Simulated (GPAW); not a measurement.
Crystal: CsH.

```
CELL_PARAMETERS angstrom
0.00000 3.18800 3.18800
3.18800 0.00000 3.18800
3.18800 3.18800 0.00000
ATOMIC_POSITIONS crystal
Cs 0.00000 0.00000 0.00000
H 0.50000 0.50000 0.50000
```

```yaml
Program: GPAW 26.7.0
Task: relaxation of cell and atoms
Functional: PBEsol
Potentials_or_basis: PAW data sets generated in the run's folder for this functional
Cutoff: 600 eV
Basis: pw
k_mesh: 7 × 7 × 7
Occupations: fermi-dirac, width 0.05 eV
Spin: no spin polarisation
```

At the start: pressure -0.5 GPa; volume 32.40 Å³/atom.

Task: How do energy, volume and symmetry change on relaxing?

Result: Over 3 steps the energy falls by 2.5 meV/atom and the volume is 30.58 Å³/atom (-5.6 %); space group Fm-3m (No. 225, to 0.05 Å).

Step by step:
| step | energy change (eV) | largest force (eV/Å) | pressure (GPa) | volume (Å³) |
| --- | --- | --- | --- | --- |
| 1 | 0.0000 | 0.0000 | -0.51 | 64.80 |
| 2 | -0.0004 | 0.0000 | -0.49 | 64.66 |
| 3 | -0.0051 | 0.0000 | 0.03 | 61.17 |

Final structure:
```cif
data_structure
_symmetry_space_group_name_H-M 'P 1'
_symmetry_Int_Tables_number 1
_cell_length_a 4.4226
_cell_length_b 4.4226
_cell_length_c 4.4226
_cell_angle_alpha 60.000
_cell_angle_beta 60.000
_cell_angle_gamma 60.000
_cell_volume 61.17
loop_
_atom_site_label
_atom_site_type_symbol
_atom_site_fract_x
_atom_site_fract_y
_atom_site_fract_z
_atom_site_occupancy
Cs1 Cs 0.00000 0.00000 0.00000 1
H1 H 0.50000 0.50000 0.50000 1
```

Caveat: the real-space grid changes only in steps as the cell moves.

The PBEsol cell relaxation behind this (2 atoms in its input) took 26 s of wall time on one thread of Intel Xeon Platinum 8488C (Sapphire Rapids). The host was shared, so the time is rough.
